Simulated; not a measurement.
## CeS: input and output of an SCF run

CeS is taken as a measured crystal structure (space group Fm-3m), 2 atoms in the cell. Source: COD entry 9008614; it may be a high-temperature, high-pressure or metastable form.

Level of theory: DFT, PBE, PAW, plane waves, scalar-relativistic in a development build ahead of 0.2.0.

The input:

```yaml
crystal:
  lattice:
    - [0.0, 2.889, 2.889]
    - [2.889, 0.0, 2.889]
    - [2.889, 2.889, 0.0]
  atoms:
    - { symbol: Ce, position: [0.0, 0.0, 0.0] }
    - { symbol: S, position: [0.5, 0.5, 0.5] }
hamiltonian:
  xc: pbe
  pseudopotentials: { kind: paw }
basis:
  ecutwfc: 420
kpoints:
  mp_grid: { grid: [7, 7, 7] }
scf:
  occupations: { method: fermi_dirac, width: 0.05 }
  lower_state_search: "off"
  algorithm: density_mixing
  max_iter: 60
  mixing: { algorithm: anderson, ndim: 1, beta: 0.05, preconditioner: kerker }
output:
  forces: true
  stress: true
```

Launched as:
```sh
dft run input.yaml --threads 2 --pin off --max-ram 5120MiB --backend cpu --events-out ev --progress --plain --runs-dir out
```

Output (shortened):

```
band count auto-derived: 19 (N_el = 18.0; filled up to band 9; 13 by the electrons, moments and atoms)
Pseudopotentials: kind: paw
Pseudopotential: Ce, paw, valence charge 12, recommended cutoff 420 eV (normal), Ce.paw
Pseudopotential: S, paw, valence charge 6, recommended cutoff 420 eV (normal), S.paw
Functional definition: PBE
Crystal: 2 atoms, lattice volume = 48.225 Å³
Basis set: ecut = 420 eV, 941 PW (Γ), exchange–correlation on 60×60×60 points (8 copies of the dense FFT grid, shifted against one another)
Bands: 19, of which v1, the nominal top of the filled ones, is band 9 counted from 1 (8 counted from 0)
Symmetry: 48 space group operations
Space group: Fm-3m (ITA 225), of the structure as read, at distance tolerance 3.6e-5 Å
k-points: 20 of 343
Non-local potential: Ce, projectors of the file, l = 0: 3, l = 1: 2, l = 2: 2, l = 3: 3
Non-local potential: S, projectors of the file, l = 0: 2, l = 1: 2, l = 2: 2
Initial density: superposition of atomic densities (neutral atoms: chi_scale 0, normalization atom), corrected by the library's trained network
Initial wavefunctions: pseudopotential atomic-orbital guess
Functional: x = pbe(κ = 0.804, μ = 0.2195149727645171), c = pbe(β = 0.06672455060314922)
SCF iter   1: F=—  HF=-7481.764388 eV  |F-HF|=—  |Δ(HF+E_count)|=         —  Δρ=1.23e-2  dr2=7.27e-2  ethr=1.77e-3  ⟨swp⟩=5.5  Hψ=2063  notcnv=0
SCF iter   2: F=—  HF=-7481.760819 eV  |F-HF|=—  |Δ(HF+E_count)|=   3.57e-3  Δρ=1.03e-2  dr2=5.01e-2  ethr=4.04e-4  ⟨swp⟩=2.0  Hψ=590  notcnv=0
SCF iter   3: F=—  HF=-7481.758731 eV  |F-HF|=—  |Δ(HF+E_count)|=   2.09e-3  Δρ=8.29e-3  dr2=3.24e-2  ethr=2.78e-4  ⟨swp⟩=1.9  Hψ=428  notcnv=0
SCF iter   4: F=—  HF=-7481.757454 eV  |F-HF|=—  |Δ(HF+E_count)|=   1.28e-3  Δρ=6.79e-3  dr2=2.11e-2  ethr=1.80e-4  ⟨swp⟩=1.9  Hψ=426  notcnv=0
SCF iter   5: F=—  HF=-7481.756693 eV  |F-HF|=—  |Δ(HF+E_count)|=   7.62e-4  Δρ=5.56e-3  dr2=1.38e-2  ethr=1.17e-4  ⟨swp⟩=1.8  Hψ=415  notcnv=0
SCF iter   6: F=—  HF=-7481.756254 eV  |F-HF|=—  |Δ(HF+E_count)|=   4.38e-4  Δρ=4.62e-3  dr2=9.06e-3  ethr=7.64e-5  ⟨swp⟩=1.6  Hψ=397  notcnv=0
SCF iter   7: F=—  HF=-7481.756022 eV  |F-HF|=—  |Δ(HF+E_count)|=   2.32e-4  Δρ=3.87e-3  dr2=6.03e-3  ethr=5.03e-5  ⟨swp⟩=1.0  Hψ=380  notcnv=0
[... 46 iterations left out ...]
SCF iter  54: F=—  HF=-7481.757179 eV  |F-HF|=—  |Δ(HF+E_count)|=   3.88e-6  Δρ=3.77e-4  dr2=3.02e-5  ethr=1.78e-7  ⟨swp⟩=1.0  Hψ=380  notcnv=0
SCF iter  55: F=—  HF=-7481.757182 eV  |F-HF|=—  |Δ(HF+E_count)|=   3.59e-6  Δρ=3.64e-4  dr2=2.84e-5  ethr=1.68e-7  ⟨swp⟩=1.0  Hψ=380  notcnv=0
SCF iter  56: F=—  HF=-7481.757186 eV  |F-HF|=—  |Δ(HF+E_count)|=   3.32e-6  Δρ=3.51e-4  dr2=2.67e-5  ethr=1.58e-7  ⟨swp⟩=1.0  Hψ=380  notcnv=0
SCF iter  57: F=—  HF=-7481.757189 eV  |F-HF|=—  |Δ(HF+E_count)|=   3.07e-6  Δρ=3.39e-4  dr2=2.51e-5  ethr=1.48e-7  ⟨swp⟩=1.0  Hψ=380  notcnv=0
SCF iter  58: F=—  HF=-7481.757191 eV  |F-HF|=—  |Δ(HF+E_count)|=   2.84e-6  Δρ=3.27e-4  dr2=2.36e-5  ethr=1.39e-7  ⟨swp⟩=1.0  Hψ=840  notcnv=0
SCF iter  59: F=—  HF=-7481.757194 eV  |F-HF|=—  |Δ(HF+E_count)|=   2.63e-6  Δρ=3.16e-4  dr2=2.22e-5  ethr=1.31e-7  ⟨swp⟩=1.0  Hψ=840  notcnv=0
SCF iter  60: F=—  HF=-7481.757197 eV  |F-HF|=—  |Δ(HF+E_count)|=   2.44e-6  Δρ=3.05e-4  dr2=2.09e-5  ethr=1.23e-7  ⟨swp⟩=1.0  Hψ=840  notcnv=0
Error: did not converge after 60 iterations: onsite_residual = 2.80e-5 (threshold 1.00e-7), under the density mixer `anderson` [...]
```

Spin–orbit coupling is left out, so orbital moments of the f shell are missing. A semilocal functional without U tends to delocalise d and f electrons. Spin is off, though the compound may be magnetic.

The run took 3.5 s on 2 threads of Arm Neoverse N1 (shared host), peak memory 0.27 GiB.
